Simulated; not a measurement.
**RbAlF₄: from a migration barrier to a jump rate**

These are results of DFT PBE, scalar-relativistic, plane waves, PAW, not measurements. Cutoff 420 eV, Γ-centred 4×4×4 k-points, Gaussian smearing of 0.05 eV. No spin polarisation.

In a supercell of 24 sites an atom of Rb jumps into a neighbouring Rb vacancy, a = 3.72 Å from site to site in the perfect crystal, with a cell charge of -1 (uniform background, no finite-size correction). The half-way point, relaxed in its symmetry, lies 0.402 eV above the relaxed vacancy. Take it as the barrier; the order of the saddle wasn't checked, and the cell is small.

Question: With an assumed attempt frequency of 10¹³ s⁻¹, how often does the jump happen, and how fast does the vacancy diffuse?

Answer: Transition-state theory gives Γ = ν exp(−E/k_BT), and one such jump direction contributes Γa²/6 to the vacancy's diffusion coefficient averaged over directions:

| T (K) | E/k_BT | Γ (1/s) | Γa²/6 (cm²/s) |
| --- | --- | --- | --- |
| 300 | 15.5 | 1.8 × 10^6 | 4.1 × 10^-10 |
| 600 | 7.8 | 4.2 × 10^9 | 9.7 × 10^-7 |
| 1000 | 4.7 | 9.4 × 10^10 | 2.2 × 10^-5 |
| 1500 | 3.1 | 4.5 × 10^11 | 1.0 × 10^-4 |

The rate reaches one jump a second at T = E/(k_B ln 10¹³) = 156 K. The number of equivalent jumps multiplies D if they link up through the crystal; a hop between two sites alone gives no long-range diffusion, which then waits on a higher barrier. In either case the atoms' own diffusion carries the vacancy concentration and a correlation factor besides. Rows above the melting point are formal, and so are rows where E/k_BT falls under about 3, since the theory needs rare jumps.

Question: How much does an error of 0.1 eV in the barrier matter?

Answer: It multiplies the rate by exp(0.1 eV/k_BT): 48 at 300 K and 3.2 at 1000 K, more than the usual doubt about ν at low temperature.

Cost: 2 runs of about 17 core-minutes in all, on Arm Neoverse N1 (shared hosts).